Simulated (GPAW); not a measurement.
Sb2Au in GPAW: convergence with k mesh

Crystal: Sb2Au.

```xyz
3
Lattice="0.0000 3.3280 3.3280 3.3280 0.0000 3.3280 3.3280 3.3280 0.0000" Properties=species:S:1:pos:R:3 pbc="T T T"
Au    0.0000    0.0000    0.0000
Sb    4.9920    4.9920    4.9920
Sb    1.6640    1.6640    1.6640
```

- Program: GPAW 26.7.0
- Task: convergence study
- Functional: PBEsol
- Potentials or basis: PAW data sets generated in the run's folder for this functional
- Cutoff: 600 eV
- Basis: pw
- k mesh: 2 × 2 × 2
- Occupations: fermi-dirac, width 0.05 eV
- Spin: no spin polarisation

These are the settings of the first run; the series varies k mesh, with any setting tied to it.

Hardware: 1 thread of Intel(R) Xeon(R) Platinum 8488C (Sapphire Rapids), with other jobs on the host.

| k mesh | energy less the tightest run, at zero smearing (meV/atom) | pressure (GPa) | SCF cycles | CPU time (s) | peak memory (GiB) |
| --- | --- | --- | --- | --- | --- |
| 2 × 2 × 2 | 144.43 | 6.40 | 10 | 11 | 0.17 |
| 3 × 3 × 3 | 25.39 | 4.26 | 10 | 14 | 0.17 |
| 4 × 4 × 4 | -19.78 | 5.05 | 10 | 17 | 0.18 |
| 5 × 5 × 5 | 19.58 | 5.40 | 10 | 21 | 0.18 |
| 6 × 6 × 6 | 3.38 | 5.15 | 10 | 28 | 0.19 |
| 8 × 8 × 8 | -1.74 | 4.93 | 10 | 47 | 0.21 |
| 9 × 9 × 9 | 0.00 | 5.00 | 10 | 53 | 0.22 |

Against the tightest run, the pressure stays within 0.1 GPa from 8 × 8 × 8 on. Not settled before the last step: the energy (to 1 meV/atom). Meshes of other sizes hit other points, so gaps and Fermi surfaces needn't settle smoothly. The tightest run that finished is the yardstick and may itself not be fully converged.

Caveat, for the tightest run too: with these Cu and Au data sets, volumes or pressures lay over 1.5 % or 2 GPa off other programs in two to four cells of ten. Spin-orbit coupling is left out, which matters for the levels of Au, Sb.
